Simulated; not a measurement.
A relaxation computed with an electronic-structure code, from input to last step.

```yaml
crystal:
  lattice:
    - [4.6626328997, -2.0806510621, 0.0048508797]
    - [4.6626328997, 2.0806510621, 0.0048508797]
    - [-1.7549745853, 0.0, 5.5837543206]
  atoms:
    - { symbol: Ti, position: [0.0, 0.0, 0.5] }
    - { symbol: Ti, position: [0.3383292507, 0.3383292507, 0.1744207234] }
    - { symbol: Ti, position: [0.6616707493, 0.6616707493, 0.8255792766] }
    - { symbol: Ti, position: [0.3518338659, 0.3518338659, 0.6753795458] }
    - { symbol: Ti, position: [0.6481661341, 0.6481661341, 0.3246204542] }
    - { symbol: O, position: [0.1722092035, 0.1722092035, 0.3458484582] }
    - { symbol: O, position: [0.8277907965, 0.8277907965, 0.6541515418] }
    - { symbol: O, position: [0.1730221256, 0.1730221256, 0.8318740308] }
    - { symbol: O, position: [0.8269778744, 0.8269778744, 0.1681259692] }
    - { symbol: O, position: [0.5, 0.5, 0.0] }
basis:
  ecutwfc: 420
kpoints:
  mp_grid: { grid: [10, 10, 6] }
hamiltonian:
  xc: pbe
scf:
  occupations: { method: gaussian, width: 0.1 }
output:
  forces: true
  stress: true
  eigenvalues: true
relax:
  adjacent_minimum: "off"
  f_tol: 0.005
  max_steps: 80
  cell: { stress_tol: 0.05 }
```

```bash
dft run input.yaml --threads 2 --pin off --max-ram 5120MiB --backend cpu --events-out ev --progress --plain --runs-dir out
```

These are results of DFT PBE, scalar-relativistic, plane waves, PAW, not measurements.

Of 5 frames 4 are shown, positions in Å and forces in eV/Å; the SCF threshold varies from step to step. Steps run on the plane waves of an earlier cell, with a Pulay correction in the pressure. The basis is chosen afresh for the last frame, the zero of the energies, and at times for earlier ones too; energy and pressure step there, also at an unchanged geometry.

```xyz
10
Lattice="4.6626 -2.0807 0.0049 4.6626 2.0807 0.0049 -1.7550 0.0000 5.5838" Properties=species:S:1:pos:R:3:forces:R:3 pbc="T T T" step=1 free_energy_over_end_meV_per_atom=0.14 pressure_GPa=0.16
Ti   -0.8775    0.0000    2.7919    0.0000    0.0000    0.0000
Ti    2.8489    0.0000    0.9772   -0.0229    0.0000   -0.0271
Ti    4.7214    0.0000    4.6163    0.0229    0.0000    0.0271
Ti    2.0957    0.0000    3.7746   -0.0509    0.0000   -0.0278
Ti    5.4746    0.0000    1.8189    0.0509    0.0000    0.0278
O     0.9989    0.0000    1.9328   -0.0166    0.0000   -0.0527
O     6.5713    0.0000    3.6607    0.0166    0.0000    0.0527
O     0.1536    0.0000    4.6467    0.0100    0.0000   -0.0174
O     7.4167    0.0000    0.9468   -0.0100    0.0000    0.0174
O     4.6626    0.0000    0.0049    0.0000    0.0000    0.0000
10
Lattice="4.6666 -2.0815 0.0072 4.6666 2.0815 0.0072 -1.7537 0.0000 5.5784" Properties=species:S:1:pos:R:3:forces:R:3 pbc="T T T" step=2 free_energy_over_end_meV_per_atom=0.07 pressure_GPa=0.00
Ti   -0.8768    0.0000    2.7892    0.0000    0.0000    0.0000
Ti    2.8509    0.0000    0.9760   -0.0070    0.0000   -0.0245
Ti    4.7287    0.0000    4.6168    0.0070    0.0000    0.0245
Ti    2.0972    0.0000    3.7711   -0.0310    0.0000   -0.0095
Ti    5.4824    0.0000    1.8217    0.0310    0.0000    0.0095
O     0.9992    0.0000    1.9277   -0.0107    0.0000   -0.0261
O     6.5804    0.0000    3.6651    0.0107    0.0000    0.0261
O     0.1559    0.0000    4.6419    0.0028    0.0000   -0.0098
O     7.4237    0.0000    0.9509   -0.0028    0.0000    0.0098
O     4.6666    0.0000    0.0072    0.0000    0.0000    0.0000
10
Lattice="4.6643 -2.0827 0.0075 4.6643 2.0827 0.0075 -1.7524 0.0000 5.5767" Properties=species:S:1:pos:R:3:forces:R:3 pbc="T T T" step=3 free_energy_over_end_meV_per_atom=0.01 pressure_GPa=-0.04
Ti   -0.8762    0.0000    2.7884    0.0000    0.0000    0.0000
Ti    2.8486    0.0000    0.9721   -0.0047    0.0000   -0.0041
Ti    4.7276    0.0000    4.6197    0.0047    0.0000    0.0041
Ti    2.0925    0.0000    3.7689   -0.0049    0.0000   -0.0046
Ti    5.4837    0.0000    1.8229    0.0049    0.0000    0.0046
O     0.9968    0.0000    1.9214   -0.0052    0.0000    0.0092
O     6.5794    0.0000    3.6704    0.0052    0.0000   -0.0092
O     0.1541    0.0000    4.6393   -0.0008    0.0000    0.0026
O     7.4221    0.0000    0.9525    0.0008    0.0000   -0.0026
O     4.6643    0.0000    0.0075    0.0000    0.0000    0.0000
10
Lattice="4.6634 -2.0829 0.0082 4.6634 2.0829 0.0082 -1.7512 0.0000 5.5751" Properties=species:S:1:pos:R:3:forces:R:3 pbc="T T T" step=5 free_energy_over_end_meV_per_atom=0.00 pressure_GPa=0.02
Ti   -0.8756    0.0000    2.7876    0.0000    0.0000    0.0000
Ti    2.8476    0.0000    0.9718    0.0001    0.0000   -0.0033
Ti    4.7281    0.0000    4.6198   -0.0001    0.0000    0.0033
Ti    2.0921    0.0000    3.7678    0.0017    0.0000    0.0047
Ti    5.4836    0.0000    1.8238   -0.0017    0.0000   -0.0047
O     0.9962    0.0000    1.9215    0.0013    0.0000   -0.0003
O     6.5795    0.0000    3.6701   -0.0013    0.0000    0.0003
O     0.1542    0.0000    4.6385   -0.0022    0.0000    0.0014
O     7.4215    0.0000    0.9531    0.0022    0.0000   -0.0014
O     4.6634    0.0000    0.0082    0.0000    0.0000    0.0000
```

The run took 100 s on 2 threads of Intel(R) Xeon(R) Platinum 8488C (Sapphire Rapids) (shared host), peak memory 1 GiB.

Spin polarisation was left out, and a magnetic state may lie lower.